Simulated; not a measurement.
All numbers below come from DFT, PBEsol, PAW with the program's default frozen-core files, scalar-relativistic.

Fixed geometries (conventional cell, sites, source; prototypes and MP cells may be hypothetical) and settings:

RbBiS2: R-3m, a = 4.16 Å, b = 4.16 Å, c = 23.14 Å, α = 90.00°, β = 90.00°, γ = 120.00°; Rb 3b (0.667 0.333 0.833), Bi 3a (0.000 0.000 0.000), S 6c (0.000 0.000 0.734); MP-relaxed cell mp-30041; 8×8×8 k mesh, smearing 0.03 eV, no spin
CdS: F-43m, a = 5.89 Å, b = 5.89 Å, c = 5.89 Å, α = 90.00°, β = 90.00°, γ = 90.00°; Cd 4a (0.000 0.000 0.000), S 4c (0.250 0.250 0.250); MP-relaxed cell mp-2469; 7×7×7 k mesh, smearing 0.02 eV, no spin
HgS: F-43m, a = 5.86 Å, b = 5.86 Å, c = 5.86 Å, α = 90.00°, β = 90.00°, γ = 90.00°; Hg 4a (0.000 0.000 0.000), S 4c (0.250 0.250 0.250); COD 1011368, reported; 8×8×8 k mesh, smearing 0.02 eV, no spin
ZnS: F-43m, a = 5.41 Å, b = 5.41 Å, c = 5.41 Å, α = 90.00°, β = 90.00°, γ = 90.00°; Zn 4a (0.000 0.000 0.000), S 4c (0.250 0.250 0.250); COD 9000107, reported; 8×8×8 k mesh, smearing 0.01 eV, no spin
AgBiS2: R-3m, a = 4.05 Å, b = 4.05 Å, c = 19.11 Å, α = 90.00°, β = 90.00°, γ = 120.00°; Ag 3b (0.667 0.333 0.833), Bi 3a (0.000 0.000 0.000), S 6c (0.333 0.667 0.914); MP-relaxed cell mp-29678; 8×8×8 k mesh, smearing 0.03 eV, no spin

Semilocal functionals give too small gaps and can close them; gaps under 0.4 eV may also close off the mesh.

No spin–orbit coupling, which matters for the heavy atoms here.

The table gives the Bader charge on S.

| compound | charge | gap |
| --- | --- | --- |
| RbBiS2 (R-3m) | -1.02 e | 1.29 eV |
| CdS (F-43m) | -0.82 e | 0.95 eV |
| HgS (F-43m) | ? | none |
| ZnS (F-43m) | ? | 1.96 eV |
| AgBiS2 (R-3m) | -0.81 e | 0.40 eV |

(1) Fill in "charge" for the row "ZnS (F-43m)".

(2) What belongs in the row "HgS (F-43m)", column "charge"?

Results:

(1) -0.86 e.

(2) -0.50 e.

Run times: 5 timed runs behind this (inputs of 2 to 4 atoms) took 13 to 44 s of wall time each (median 23 s), on one thread of various Arm Neoverse and Intel Xeon processors. Launch command of the longest: `dft run input.yaml --threads 1 --pin off --max-ram 4096MiB --backend cpu --events-out ev --progress --plain --runs-dir out`. The hosts were shared with other jobs. The program was a development build.
